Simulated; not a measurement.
**YPO4: Field gradients at the nuclei**

The cell is an entry of the Crystallography Open Database (COD) whose atoms were relaxed with PBE, the cell held.

```cif
data_YPO4
_symmetry_space_group_name_H-M 'I4_1/amd:1'
_symmetry_Int_Tables_number 141
_cell_length_a 6.8620
_cell_length_b 6.8620
_cell_length_c 6.1740
_cell_angle_alpha 90.000
_cell_angle_beta 90.000
_cell_angle_gamma 90.000
loop_
_atom_site_label
_atom_site_type_symbol
_atom_site_symmetry_multiplicity
_atom_site_Wyckoff_symbol
_atom_site_fract_x
_atom_site_fract_y
_atom_site_fract_z
Y Y 4 a 0.0000 0.0000 0.0000
P P 4 b 0.0000 0.0000 0.5000
O O 16 h 0.0000 0.1760 0.3412
```

One atom of each set is listed; the run and its k-mesh use a cell of 12 atoms with edges of 5.75, 5.75, 5.75 Å.

All values are calculated (DFT, PBE, plane waves and PAW, scalar-relativistic, 420 eV cutoff, Γ-centred 5×5×5 k-points, Fermi–Dirac smearing 0.02 eV), not measured.

C_Q = eQV_zz/h, which is 24.18 MHz for Q = 1 b and V_zz = 10²¹ V/m²; η = (V_xx − V_yy)/V_zz.

¹⁷O: I = 5/2, Q = -25.58 mb. Q values from Pyykkö, Mol. Phys. 116, 1328 (2018).

Q: Give the quadrupolar parameters of the distinct sites.

A: 

```csv
site,atoms,first shell,"V_xx, V_yy, V_zz (10²¹ V/m²)",η,C_Q (MHz)
Y,2,8 O at 2.29–2.43 Å,"0.25, 0.25, -0.51",0.00,–
P,2,4 O at 1.56 Å,"0.44, 0.44, -0.87",0.00,–
O,8,"1 P at 1.56 Å, 2 Y at 2.29–2.43 Å","-3.99, -5.42, 9.41",0.15,-5.82
```

An axis of threefold or higher order runs through Y and P, so V_zz lies along it and η is zero. At O V_zz points along its shortest bond, to P (within 5°).

Y, P have no stable isotope with a ground-state quadrupole moment in the table, so no C_Q is given.

Without spin–orbit coupling (the program notes it for Y) the gradients can shift by some per cent, and by up to a factor of two, as the program warns. The database positions were far from equilibrium, so the relaxed structure may not be the compound's real one.

The relaxation (6 steps) took 36 s of wall time (36 s of CPU time) and 0.49 GiB at its peak, on 1 thread of Arm Neoverse V2 (aarch64; 8 cores open to the job, memory cap 2.5 GiB, no GPU), a shared host with a load of 0.2 a core.
